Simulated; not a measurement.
**Energy landscape near a GaIr structure**

Method: DFT PBE, scalar-relativistic, plane waves, PAW.

Plane waves to 420 eV, a k mesh through Γ of 12×12×12 on the computed 2-atom cell and Gaussian smearing (0.10 eV); no spin polarisation.

Reference cell:

```
Ga Ir
1.0
     3.00400    0.00000    0.00000
     0.00000    3.00400    0.00000
     0.00000    0.00000    3.00400
Ga Ir
1 1
Cartesian
  0.0000 0.0000 0.0000
  1.5020 1.5020 1.5020
```

Each variant moves atoms of this cell by the vectors given, if any (Å), and then applies a symmetric strain (tensor components, Cartesian axes). The reference cell isn't relaxed at this level. Energies are per atom at zero smearing, counted from the lowest variant. Pressure is positive in compression.

1. strain (xx yy zz yz xz xy, %) 4.14 4.14 4.14 -4.00 -4.00 4.00; moves: Ga1 (0.017, 0.017, -0.017); Ir2 (-0.017, -0.017, 0.017)
2. strain (xx yy zz yz xz xy, %) 2.85 1.35 1.35 0.00 0.00 0.00; moves: Ga1 (-0.100, 0.000, 0.000); Ir2 (0.100, 0.000, 0.000)
3. strain (xx yy zz yz xz xy, %) 3.12 3.12 3.12 -2.00 -2.00 2.00

```
result  ΔE (meV/atom) P (GPa) largest force (eV/Å)
     A           40.1    -9.58                  0.05
     B            0.0    -6.91                  0.00
     C           34.5     2.83                  1.11
```

Task: Which variant gave which result?

Result: A is 1, B is 3, C is 2. The pressure falls as the cell grows: from the smallest volume to the largest the variants are 2, 3, 1.

Spin–orbit coupling is left out, which can shift energies with elements as heavy as these.

Time and hardware: 3 timed runs behind this (PBE single point; inputs of 2 atoms) needed 14 to 23 s of wall time each, on one thread (processor not recorded). Launch command: `dft run input.yaml --threads 1 --pin off --max-ram 1331MiB --backend cpu --events-out ev --progress --plain --runs-dir out`. The program was a development build.
